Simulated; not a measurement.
# TlCl under changes of volume

One of the cells (28.179 Å³/atom); the others are scaled copies at fixed shape and fractional positions:

```xyz
2
Lattice="3.8340 0.0000 0.0000 0.0000 3.8340 0.0000 0.0000 0.0000 3.8340" Properties=species:S:1:pos:R:3 pbc="T T T"
Tl    0.0000    0.0000    0.0000
Cl    1.9170    1.9170    1.9170
```

| Quantity | Value |
| --- | --- |
| Program | unnamed code |
| Functional | PBE0 |
| Potentials or basis | built-in PAW |
| Cutoff | 420 eV (not typed: the program's choice for these potentials) |
| k mesh | 4 × 4 × 4 |
| Occupations | fermi-dirac, width 0.05 eV |
| Spin | no spin polarisation |

| volume (Å³/atom) | energy over the lowest point (meV/atom) | pressure (GPa) | gap on the mesh (eV) |
| --- | --- | --- | --- |
| 26.488 | 22.53 | 2.9 | 3.29 |
| 27.052 | 13.54 | 2.2 | 3.36 |
| 27.615 | 7.05 | 1.5 | 3.43 |
| 28.179 | 2.79 | 0.9 | 3.49 |
| 28.743 | 0.50 | 0.4 | 3.55 |
| 29.306 | 0.00 | -0.1 | 3.61 |
| 29.870 | ? | ? | ? |

**Question.** What does the run at 29.870 Å³/atom give?

**Answer.** Energy over the lowest point 1.05 meV/atom; pressure -0.5 GPa; gap on the mesh 3.67 eV.

Worked out: A Birch-Murnaghan fit of order 3 (a polynomial in V^(-2/3)) to the other rows has its minimum at 29.19 Å³/atom with B0 = V·E''(V) = 24 GPa and B' = 4.8. It gives 1.08 meV/atom at 29.870 Å³/atom, against the run's 1.05, and -dE/dV = -0.5 GPa, against -0.5. A straight line through the other rows of the gap, of slope 3.15 eV per unit of ln V (its deformation potential), extrapolates to 3.67 eV, against the run's 3.67.

Energies are extrapolated to zero smearing.

Caveats: spin-orbit coupling is left out, which as a rule narrows the gap of such compounds by several tenths of an eV; the PAW data sets come from PBE, with cores solved anew for the run's functional, which leaves a small shift of forces and pressure; the thresholds are loose for stress.

A mesh can miss the band edges.

Time and hardware: 7 timed runs behind this (PBE0 single point; inputs of 2 atoms) took 5.2 to 5.7 s of wall time each (median 5.6 s), on one NVIDIA H100 GPU, with 2 threads of AMD EPYC 7R13 (Zen 3). The hosts were shared with other jobs. The program was a development build.
